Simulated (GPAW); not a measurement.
# AlAs (F-43m) in GPAW: single point with r2SCAN

Aim: the single point of AlAs with r2SCAN.

All numbers are computed with GPAW 26.7.0; they aren't measurements. Logs are shortened: lines on timing, memory, paths and dates and some standing lists are left out, and cuts for length are marked. The log counts tension as positive stress, the text compression.

### Step 1. The crystal as given

Symmetry: F-43m, No. 216, cubic system. The conventional cell has a = 5.661 Å, b = 5.661 Å, c = 5.661 Å, α = 90.00°, β = 90.00°, γ = 90.00°. Around As (site symmetry -43m) lie 4 Al at 2.45 Å. Around Al (site symmetry -43m) lie 4 As at 2.45 Å.

### Step 2. Single point, r2SCAN

File run.py:

```python
from ase.dft.bandgap import bandgap
from ase.io import read, write
from ase.units import GPa
from gpaw import GPAW, PW

atoms = read('AlAs.xyz')

calc = GPAW(mode=PW(500),
            xc='MGGA_X_R2SCAN+MGGA_C_R2SCAN',
            kpts={'size': (7, 7, 7), 'gamma': True},
            occupations={'name': 'fermi-dirac', 'width': 0.01},
            nbands=11,
            convergence={'density': 1e-05, 'energy': 1e-05},
            maxiter=150,
            txt='gpaw.txt')
atoms.calc = calc
energy = atoms.get_potential_energy()
forces = atoms.get_forces()
stress = atoms.get_stress()
calc.write('gs.gpw')
write('result.traj', atoms)
print(f'Energy: {energy:.6f} eV')
print('Forces (eV/A):')
print(forces.round(4))
print('Stress (GPa):', (stress / GPa).round(3))
print('Fermi level:', round(calc.get_fermi_level(), 4), 'eV')
print(f'Gap: {bandgap(calc)[0]:.4f} eV, direct: {bandgap(calc, direct=True)[0]:.4f} eV')
```

File AlAs.xyz:

```xyz
2
Lattice="0.0000000000 2.8304000000 2.8304000000 2.8304000000 0.0000000000 2.8304000000 2.8304000000 2.8304000000 0.0000000000" Properties=species:S:1:pos:R:3 pbc="T T T"
As     4.2456000000      4.2456000000      4.2456000000
Al     0.0000000000      0.0000000000      0.0000000000
```

Potentials or basis: GPAW PAW data sets (gpaw-data 1.2.1), pw.

Run with:

```console
OMP_NUM_THREADS=1 python run.py
```

gpaw.txt:

```text
__  _  _
 | _ |_)|_||  |
 |__||  | ||/\| - 26.7.0

Input parameters:
  mode=PW(ecut=500.0),
  convergence={'density': 1e-05, 'energy': 1e-05},
  kpts=MonkhorstPack(size=(7, 7, 7), gamma=True),
  maxiter=150,
  nbands=11,
  occupations=Occupations(name='fermi-dirac', width=0.01),
  xc=XC(name='MGGA_X_R2SCAN+MGGA_C_R2SCAN')

Diagonalizing LCAO Hamiltonian
Converting LCAO to pw mode

                    As

       Al

Atoms  # Å, Bohr magnetons
|   | symbol |        x |        y |        z |    initial magnetic moments |
|---|--------|----------|----------|----------|-----------------------------|
| 0 |     As | 4.245600 | 4.245600 | 4.245600 | ( 0.0000,  0.0000,  0.0000) |
| 1 |     Al | 0.000000 | 0.000000 | 0.000000 | ( 0.0000,  0.0000,  0.0000) |

Unit cell  # Å
| periodic |        x |        y |        z |  lengths |    angles |
|----------|----------|----------|----------|----------|-----------|
|      yes | 0.000000 | 2.830400 | 2.830400 | 4.002790 | 60.000000 |
|      yes | 2.830400 | 0.000000 | 2.830400 | 4.002790 | 60.000000 |
|      yes | 2.830400 | 2.830400 | 0.000000 | 4.002790 | 60.000000 |

Number of symmetries: 24
Symmetry operations  # r_c * U_cc + t_c -> r_c
|    | kind |            matrix            |
|----|------|------------------------------|
|  0 |  E   |  1, 0, 0,  0, 1, 0,  0, 0, 1 |
|  1 |  σ   |  1, 0, 0,  0, 0, 1,  0, 1, 0 |
|  2 |  σ   |  1, 0,-1,  0, 1,-1,  0, 0,-1 |
|  3 |  C3  |  1, 0,-1,  0, 0,-1,  0, 1,-1 |
|  4 |  C3  |  1,-1, 0,  0,-1, 1,  0,-1, 0 |
|  5 |  σ   |  1,-1, 0,  0,-1, 0,  0,-1, 1 |
|  6 |  σ   |  0, 1, 0,  1, 0, 0,  0, 0, 1 |
|  7 |  C3  |  0, 1, 0,  0, 0, 1,  1, 0, 0 |
|  8 |  C2  |  0, 1,-1,  1, 0,-1,  0, 0,-1 |
|  9 |  S4  |  0, 1,-1,  0, 0,-1,  1, 0,-1 |
| 10 |  C3  |  0, 0, 1,  1, 0, 0,  0, 1, 0 |
| 11 |  σ   |  0, 0, 1,  0, 1, 0,  1, 0, 0 |
| 12 |  S4  |  0, 0,-1,  1, 0,-1,  0, 1,-1 |
| 13 |  C3  |  0, 0,-1,  0, 1,-1,  1, 0,-1 |
| 14 |  S4  |  0,-1, 1,  1,-1, 0,  0,-1, 0 |
| 15 |  C2  |  0,-1, 1,  0,-1, 0,  1,-1, 0 |
| 16 |  C3  |  0,-1, 0,  1,-1, 0,  0,-1, 1 |
| 17 |  S4  |  0,-1, 0,  0,-1, 1,  1,-1, 0 |
| 18 |  S4  | -1, 1, 0, -1, 0, 1, -1, 0, 0 |
| 19 |  C3  | -1, 1, 0, -1, 0, 0, -1, 0, 1 |
| 20 |  C3  | -1, 0, 1, -1, 1, 0, -1, 0, 0 |
| 21 |  S4  | -1, 0, 1, -1, 0, 0, -1, 1, 0 |
| 22 |  σ   | -1, 0, 0, -1, 1, 0, -1, 0, 1 |
| 23 |  C2  | -1, 0, 0, -1, 0, 1, -1, 1, 0 |

BZ-sampling:
  Number of BZ points: 343
  Number of IBZ points: 20

  Monkhorst-Pack size: [7, 7, 7]
  Monkhorst-Pack shift: [0, 0, 0]

K-points  # in reciprocal-cell coordinates
|     |                                coordinates |     weight |
|-----|--------------------------------------------|------------|
|   0 | (  0.00000000,   0.00000000,   0.00000000) | 0.00291545 |
|   1 | (  0.14285714,   0.14285714,   0.00000000) | 0.01749271 |
|   2 | (  0.14285714,   0.14285714,   0.14285714) | 0.02332362 |
|   3 | (  0.28571429,   0.14285714,   0.14285714) | 0.03498542 |
|   4 | (  0.28571429,   0.28571429,   0.00000000) | 0.01749271 |
|   5 | (  0.28571429,   0.28571429,   0.14285714) | 0.06997085 |
|   6 | (  0.28571429,   0.28571429,   0.28571429) | 0.02332362 |
|   7 | (  0.42857143,  -0.28571429,  -0.28571429) | 0.03498542 |
|   8 | (  0.42857143,   0.28571429,  -0.42857143) | 0.13994169 |
|   9 | (  0.42857143,   0.28571429,  -0.28571429) | 0.06997085 |
| ... |                                            |            |
|  19 | (  0.42857143,   0.42857143,   0.42857143) | 0.02332362 |

Plane wave coefficients: 1173
Cutoff: 500.0 eV

Spin-components: 1 (collinear spins)
Bands:           11
Projectors:      10
Spin-degeneracy: 2
Datatype:        complex128

Density:
  Valence electrons: 8.0
  Components: 1
  Grid points: [21 21 21]
  Charge: 0.0  # |e|

Potential:
  Grid points: [21 21 21]

species:
  As:
    name:    Arsenic
    Z:       33.0
    valence: 5
    core:    28
    charge:  0.0  # [|e|]
    compensation charges:
      type: gauss
      rc: 0.33  # [Å]
      lmax: 2
    cutoffs:
      filter: 1.87  # [Å]
      core: 2.96  # [Å]
    projectors
    | kind |    occ | energy [eV] | rcut [Å] |
    |------|--------|-------------|----------|
    |   4s |  2.000 |     -14.487 |    1.058 |
    |   4p |  3.000 |      -5.196 |    1.058 |
    |    s |        |      12.725 |    1.058 |
    |    p |        |      22.016 |    1.058 |
    |    d |        |       0.000 |    1.058 |

    Using partial waves for As as LCAO basis

  Al:
    name:    Aluminium
    Z:       13.0
    valence: 3
    core:    10
    charge:  0.0  # [|e|]
    compensation charges:
      type: gauss
      rc: 0.34  # [Å]
      lmax: 2
    cutoffs:
      filter: 1.91  # [Å]
      core: 2.36  # [Å]
    projectors
    | kind |    occ | energy [eV] | rcut [Å] |
    |------|--------|-------------|----------|
    |   3s |  2.000 |      -7.753 |    1.085 |
    |   3p |  1.000 |      -2.712 |    1.085 |
    |    s |        |      19.459 |    1.085 |
    |    p |        |      24.499 |    1.085 |
    |    d |        |       0.000 |    1.085 |

    Using partial waves for Al as LCAO basis

Reference energy: -68106.396865  # eV

eigensolver:
  PPCG
  Converge bands: occupied
  niter=2

density mixing:
  MSR1-Mixer
  Pratt-step length: 0.05
  Maximum mixing coefficient: 0.75
  Old densities: 10
  SVD Regularization: 0.005
  Good broyden scale: 1.0
  Trust region scale: 1.0
  Backstep threshold: 4.0
  History deletion threshold: 6.0
  Fourier metric: weight=20.0, sigma=0.015

occupation numbers:
  Fermi-Dirac:
    width: 0.0100  # eV

poisson solver:
  ecut: 4000.0  # eV

xc functional:
  name: MGGA_X_R2SCAN+MGGA_C_R2SCAN with 2 nearest neighbor stencil

convergence criteria:
- Maximum integral of absolute [dens]ity change: 1e-05 electrons / valence electron
- Maximum [total energy] change in last 3 cyles: 1e-05 eV / valence electron
- Maximum integral of absolute [eigenst]ate change: 4e-08 eV^2 / valence electron
maximum number of iterations: 150

SCF iterations
|iter     | |      energy | eigst |  dens |
|---------|-|-------------|-------|-------|
|iter:   1| |  -22.143627 | -0.36 |       |
|iter:   2| |  -21.128510 | -1.65 | -0.81 |
|iter:   3| |  -21.077780 | -2.02 | -0.83 |
|iter:   4| |  -21.057277 | -2.51 | -1.40 |
|iter:   5| |  -21.059789 | -3.21 | -1.66 |
|iter:   6| |  -21.059999 | -4.78 | -2.34 |
|iter:   7| |  -21.060018 | -5.80 | -3.00 |
|iter:   8| |  -21.060019c| -7.36 | -3.73 |
|iter:   9| |  -21.060019c| -7.73c| -4.63 |
|iter:  10| |  -21.060019c| -8.11c| -5.13c|

Converged in 10 steps
Energy contributions relative to reference atoms: (reference = -68106.396865)

Energy contributions:
  Kinetic:          15.626647
  Coulomb:         -13.341726
  Zero:             -0.112962
  External:          0.000000
  Xc:              -23.231977
  Entropy:          -0.000000
  Spinorbit:         0.000000
  ----------------------------
  Free energy:     -21.060019
  Extrapolated:    -21.060019

dipole moment: (-6.405895, -6.405895, -6.405895)  # |e|*Ang

Fermi level: 4.337
Eigenvalues  # (at kpt = [0.000, 0.000, 0.000])
| band index |      eig [eV] | occ [0-2] |
|------------|---------------|-----------|
|          0 |        -8.223 |     2.000 |
|          1 |         4.093 |     2.000 |
|          2 |         4.093 |     2.000 |
|          3 |         4.093 |     2.000 |
|          4 |         6.813 |     0.000 |
|          5 |         8.824 |     0.000 |
|          6 |         8.824 |     0.000 |
|          7 |         8.824 |     0.000 |
|          8 |        13.671 |     0.000 |
|          9 |        13.671 |     0.000 |
|         10 |        13.852 |     0.000 |

Gap: 1.919 eV
Transition (v -> c):
  (s=0, k=0, n=3, [0.00, 0.00, 0.00]) -> (s=0, k=16, n=4, [0.43, 0.43, 0.00])
Direct/indirect transitions are different
Direct gap: 2.720 eV
Transition at: (s=0, k=0, n=3, [0.00, 0.00, 0.00])

Forces  # eV/Ang
|        x |        y |       z |
|----------|----------|---------|
|  0.00000 |  0.00000 | 0.00000 |  # As   0
| -0.00000 | -0.00000 | 0.00000 |  # Al   1

Stress tensor  # eV/Ang^3
|         x |         y |         z |
|-----------|-----------|-----------|
| -0.005870 |  0.000000 |  0.000000 |
|  0.000000 | -0.005870 |  0.000000 |
|  0.000000 |  0.000000 | -0.005870 |

# Writing to gs.gpw (mode='')
```

Run time: 20 s. Hardware: 1 thread of Arm Neoverse V1, shared host; peak memory 0.2 GiB.

What came out:

| Property | Result |
| --- | --- |
| Free energy | -21.0600 eV |
| Pressure | 0.9 GPa |
| Band gap on the k mesh | 1.92 eV, indirect (least direct gap 2.72 eV) |

Caveat: the cutoff is short for stress and forces, so pressures can be off by a GPa or more; the PAW data sets were made with another functional, which shifts forces and pressure a little; an odd mesh through Γ misses points on the zone boundary, where band edges often lie. r2SCAN opens gaps a little over a GGA but as a rule still falls short of measured ones.
